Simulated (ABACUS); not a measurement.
## Ta2C: equation of state with PBE

Ta2C:

```
Ta C
1.0
     3.10590    0.00000    0.00000
    -1.55295    2.68979    0.00000
     0.00000    0.00000    4.94640
Ta C
2 1
Direct
  0.66667 0.33333 0.74799
  0.33333 0.66667 0.25201
  0.00000 0.00000 0.00000
```

```
Program             : ABACUS 3.10.1
Task                : equation of state
Functional          : PBE
Potentials or basis : PseudoDojo NC SR 0.4.1 PBE standard
Cutoff              : 1361 eV
Density cutoff      : 5442 eV
Basis               : TZDP LCAO (the cutoffs set its grid)
k mesh              : 10 × 10 × 6
Occupations         : fermi-dirac, width 0.05 eV
Spin                : no spin polarisation
```

| Item | Value |
| --- | --- |
| Equilibrium volume | 13.98 Å³/atom |
| Bulk modulus at fixed shape and positions | 273 GPa |
| Pressure derivative of the bulk modulus | 4.2 |

Energy against volume, from the lowest point:
| volume (Å³/atom) | energy (meV/atom) |
| --- | --- |
| 12.948 | 73.60 |
| 13.223 | 37.91 |
| 13.499 | 14.53 |
| 13.774 | 2.25 |
| 14.050 | 0.00 |
| 14.325 | 6.77 |
| 14.601 | 21.68 |

All runs of the series together: 73 s on 4 threads of INTEL(R) XEON(R) PLATINUM 8581C CPU @ 2.30GHz (Emerald Rapids), on a shared host.

Caveat: the atomic orbitals were generated for these runs and aren't a published set; the cell was scaled at fixed shape and fractional positions, which overstates the stiffness of a crystal with free parameters, most of all of layers and chains; the basis of atomic orbitals isn't converged, which shifts pressures, moduli and gaps. Spin-orbit coupling is left out, which matters for the levels of Ta.
